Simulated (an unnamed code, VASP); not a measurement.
Na3Cl: VASP beside the unnamed code

The input INCAR:

```
SYSTEM = Na3Cl
PREC     = Accurate       ! precision mode
ENCUT    = 520            ! plane-wave cutoff, eV
EDIFF    = 1E-6           ! SCF threshold, eV
ISMEAR   = 0              ! smearing method
SIGMA    = 0.1            ! smearing width, eV
LREAL    = .False.        ! projectors in reciprocal space
LASPH    = .True.         ! aspherical terms in the spheres
NELM     = 100            ! most SCF steps
ALGO     = Normal         ! electronic algorithm
ISIF     = 2              ! what is computed and relaxed
LWAVE    = .False.        ! write WAVECAR
LCHARG   = .False.        ! write CHGCAR
GGA      = PE             ! functional
NBANDS   = 22             ! bands
```

Contents of KPOINTS:

```
regular mesh
0
Gamma
  4 4 2
  0 0 0
```

POSCAR

```
Na3Cl
1.0
    3.4864163500      0.0000000000      0.0000000000
    0.0000000000      3.4864163500      0.0000000000
    0.0000000000      0.0000000000      9.4869652300
Na Cl
3 1
Direct
    0.0000000000      0.0000000000      0.5000000000
    0.5000000000      0.5000000000      0.8256670200
    0.5000000000      0.5000000000      0.1743329800
    0.0000000000      0.0000000000      0.0000000000
```

Input for the unnamed code:

```yaml
crystal:
  lattice:
    - [3.48641635, 0.0, 0.0]
    - [0.0, 3.48641635, 0.0]
    - [0.0, 0.0, 9.48696523]
  atoms:
    - { symbol: Na, position: [0.0, 0.0, 0.5] }
    - { symbol: Na, position: [0.5, 0.5, 0.82566702] }
    - { symbol: Na, position: [0.5, 0.5, 0.17433298] }
    - { symbol: Cl, position: [0.0, 0.0, 0.0] }
basis:
  ecutwfc: 420
kpoints:
  mp_grid: { grid: [4, 4, 2] }
hamiltonian:
  xc: pbe
scf:
  occupations: { method: gaussian, width: 0.1 }
output:
  forces: true
  stress: true
  eigenvalues: true
```

The cell comes from a database or a generator and needn't be the stable form of this composition.

Alike in both runs: task single point; functional PBE; k mesh 4 × 4 × 2; occupations gaussian, width 0.1 eV; no spin polarisation.

```csv
,VASP,unnamed code
version,VASP 6.6.1,unnamed code
potentials or method,"VASP PAW PBE potentials, release 64 (Na_pv, Cl)","scalar-relativistic, plane waves, PAW"
plane-wave cutoff (eV),520,420
valence electrons in the cell,28,34
```

|  | VASP | unnamed code | unnamed code less VASP |
| --- | --- | --- | --- |
| gap on the k mesh at the Fermi level (eV) | none | none | - |
| pressure (GPa) | 0.7 | 0.7 | +0.01 |
| largest component of the traceless stress (GPa) | 0.33 | 0.33 | +0.001 |
| rms of the force components (eV/Å) | 0.029 | 0.029 | 0.0000 |

Atom by atom the forces differ by 0.000 eV/Å (rms over components). A gap of «none» marks a metal or a gap that the smearing closes. The two sets of potentials don't hold the same shells in valence.

Caveats: the k mesh is coarse (spacing up to 0.45 Å⁻¹), so the values aren't converged.

Cost of the runs:

- unnamed code: 2.6 s of wall time on 1 thread (processor not recorded), started by `dft run input.yaml --threads 1 --pin off --max-ram 1331MiB --backend cpu --events-out ev --progress --plain --runs-dir out`.

Each run was timed once on a host shared with other jobs, which can slow it. A run may also have computed things that aren't shown. The unnamed code was a development build.
